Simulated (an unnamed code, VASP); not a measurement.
## One calculation of ZrS, two programs

```xyz
2
Lattice="0.0000 2.6765 2.6765 2.6765 0.0000 2.6765 2.6765 2.6765 0.0000" Properties=species:S:1:pos:R:3 pbc="T T T"
Zr    0.0000    0.0000    0.0000
S     2.6765    2.6765    2.6765
```

Change from the starting cell: volume scaled by 1.06.

Alike in both runs: task single point; functional PBE; k mesh 9 × 9 × 9; occupations fermi-dirac, width 0.05 eV; no spin polarisation.

|  | VASP | unnamed code |
| --- | --- | --- |
| version | VASP 6.6.1 | unnamed code |
| potentials or method | VASP PAW PBE potentials, release 64 (Zr_sv, S) | unnamed-code PAW |
| plane-wave cutoff (eV) | 520 | 420 |
| valence electrons in the cell | 18 | 18 |

```csv
,VASP,unnamed code,unnamed code less VASP
gap on the k mesh at the Fermi level (eV),none,none,-
pressure (GPa),-8.1,-8.1,-0.03
```

A gap of «none» marks a metal or a gap that the smearing closes. The functional is the same, so the differences come from potentials, cutoffs and numerics.

How long it took:

- unnamed code: 2 s of wall time on 1 thread of an Intel Xeon at 2.3 GHz, started by `dft run input.yaml --threads 1 --pin off --max-ram 3584MiB --backend cpu --events-out ev --progress --plain --runs-dir out`.

Each run was timed once on a host shared with other jobs, which can slow it. A time includes anything else that the run computed. The unnamed code was a development build.
